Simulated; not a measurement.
Single points with PBE, PAW, spin-restricted, at the geometries given.

Task: Rank them by formation energy per atom at these unrelaxed geometries, against the elements' usual phases, most negative first.
A.
SrTl (420 eV, 8×8×8 mesh on the cell that ran, as a rule the primitive one, fermi-dirac 0.0687 eV)
Space group Pm-3m (No. 221). a = 4.019 Å, b = 4.019 Å, c = 4.019 Å, α = 90.00°, β = 90.00°, γ = 90.00°
| atom | site | symmetry | x | y | z |
| --- | --- | --- | --- | --- | --- |
| Sr | 1a | m-3m | 0.0000 | 0.0000 | 0.0000 |
| Tl | 1b | m-3m | 0.5000 | 0.5000 | 0.5000 |
B.
BBr3 (420 eV, 5×5×4 mesh on the cell that ran, as a rule the primitive one, cold 0.0144 eV)
```
Br B
1.0
     3.24525    5.62093    0.00000
    -3.24525    5.62093    0.00000
     0.00000    0.00000    6.99223
Br B
6 2
Direct
  0.04550 0.33080 0.25000
  0.66920 0.37630 0.75000
  0.62370 0.04550 0.25000
  0.95450 0.66920 0.75000
  0.33080 0.62370 0.25000
  0.37630 0.95450 0.75000
  0.33330 0.33340 0.25000
  0.66660 0.66670 0.75000
```
C.
Al2Pt (420 eV, 7×7×7 mesh on the cell that ran, as a rule the primitive one, cold 0.0213 eV)
```cif
data_structure
_symmetry_space_group_name_H-M 'Fm-3m'
_symmetry_Int_Tables_number 225
_cell_length_a 5.9552
_cell_length_b 5.9552
_cell_length_c 5.9552
_cell_angle_alpha 90.000
_cell_angle_beta 90.000
_cell_angle_gamma 90.000
_cell_volume 211.20
loop_
_atom_site_label
_atom_site_type_symbol
_atom_site_symmetry_multiplicity
_atom_site_Wyckoff_symbol
_atom_site_fract_x
_atom_site_fract_y
_atom_site_fract_z
_atom_site_occupancy
Pt1 Pt 4 a 0.00000 0.00000 0.00000 1
Al1 Al 8 c 0.25000 0.75000 0.75000 1
```

Result: C (-0.88 eV), B (-0.50 eV), A (-0.42 eV).

Origins: Al2Pt, a database entry at a rescaled volume; BBr3, a known structure type with other elements, at an estimated volume; SrTl, a database entry at a rescaled volume.

Time and hardware: 3 timed runs behind this (inputs of 2 to 8 atoms) took 11 s to 1.9 min of wall time each, on one thread (processor not recorded). The program was a development build.
